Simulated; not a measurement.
# SnO2: the effect of functional

SnO2:

```
Sn O
1.0
     1.61709    0.93363    4.80059
    -1.61709    0.93363    4.80059
     0.00000   -1.86726    4.80059
Sn O
1 2
Direct
  0.50000 0.50000 0.50000
  0.76283 0.76283 0.76283
  0.23717 0.23717 0.23717
```

Measurements of this composition are mostly on another form, of space group No. 136.

Alike in all runs:

```yaml
Program: an electronic-structure code
Task: band structure
Potentials_or_basis: all-electron LAPW, scalar-relativistic
Cutoff: 353 eV (chosen from the basis error)
Basis_error_allowed: 0.002 eV/atom
k_mesh: 10 × 10 × 10
Occupations: fermi-dirac, width 0.05 eV
Spin: no spin polarisation
```

| functional | gap on the mesh (eV) | pressure (GPa) | largest force (eV/Å) |
| --- | --- | --- | --- |
| LDA | ? | ? | ? |
| PBEsol | 1.87 | -5.1 | 0.40 |
| r2SCAN | 2.44 | -7.2 | 0.63 |

Problem. What does the run with functional LDA give?

Solution. gap on the mesh 1.78 eV; pressure -9.1 GPa; largest force 0.67 eV/Å.

Caveats: spin-orbit coupling is left out, which moves the levels of the heavy elements.

A k mesh can miss the band edges.

Runs at the PBE level aren't shown here.

Wall time of the runs with 3 atoms in the input: PBEsol band structure, 30 s; LDA band structure, 33 s; r2SCAN band structure, 38 s. They ran on 2 threads of Intel Xeon at 2.7 GHz. Each time covers all that its run computed. The hosts were shared with other jobs. The program was a development build.
